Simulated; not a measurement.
Level of theory: DFT, PBE, PAW with the program's default frozen-core files, scalar-relativistic.

Each compound is held at the geometry listed; prototypes and MP cells needn't be known phases (conventional cell, sites, settings):

CaAl2Ge2: P-3m1, a = 4.18 Å, b = 4.18 Å, c = 7.18 Å, α = 90.00°, β = 90.00°, γ = 120.00°; Ca 1a (0.000 0.000 0.000), Al 2d (0.333 0.667 0.629), Ge 2d (0.333 0.667 0.262); COD 8101147, measured; 8×8×4 k mesh, smearing 0.05 eV, no spin
LaAlGe: I4_1md, a = 4.34 Å, b = 4.34 Å, c = 14.83 Å, α = 90.00°, β = 90.00°, γ = 90.00°; La 4a (0.500 0.500 0.000), Al 4a (0.000 0.000 0.082), Ge 4a (0.000 0.000 0.916); COD 4343609, reported; 7×7×9 k mesh, smearing 0.05 eV, no spin
BaGe: Cmcm, a = 5.06 Å, b = 11.94 Å, c = 4.30 Å, α = 90.00°, β = 90.00°, γ = 90.00°; Ba 4c (0.000 0.140 0.250), Ge 4c (0.000 0.436 0.250); COD 2311050, reported; 7×7×8 k mesh, smearing 0.05 eV, no spin
EuAl2Ge2: P-3m1, a = 4.21 Å, b = 4.21 Å, c = 7.32 Å, α = 90.00°, β = 90.00°, γ = 120.00°; Eu 1a (0.000 0.000 0.000), Al 2d (0.333 0.667 0.638), Ge 2d (0.333 0.667 0.268); COD 1519096, measured; 8×8×4 k mesh, smearing 0.03 eV, cell moment 6.9 μB from parallel starts

Semilocal functionals without a Hubbard term describe localised f shells poorly; where the shell is localised, the real material differs.

Semilocal functionals give too small gaps and can close them; gaps under 0.4 eV may also close off the mesh.

Spin–orbit coupling is left out, though it moves levels of the heavy atoms by tenths of an eV or more.

(1) Order by the Bader charge on Ge, lowest value first.
A. EuAl2Ge2 (P-3m1)
B. CaAl2Ge2 (P-3m1)
C. LaAlGe (I4_1md)
D. BaGe (Cmcm)

## Answers

(1) B (-2.30 e), A (-2.19 e), C (-2.07 e), D (-1.04 e).

Timing: 4 timed runs behind this (inputs of 4 to 6 atoms) needed 20 to 61 s of wall time each, on 1 to 2 threads (processor not recorded). The program was a development build.
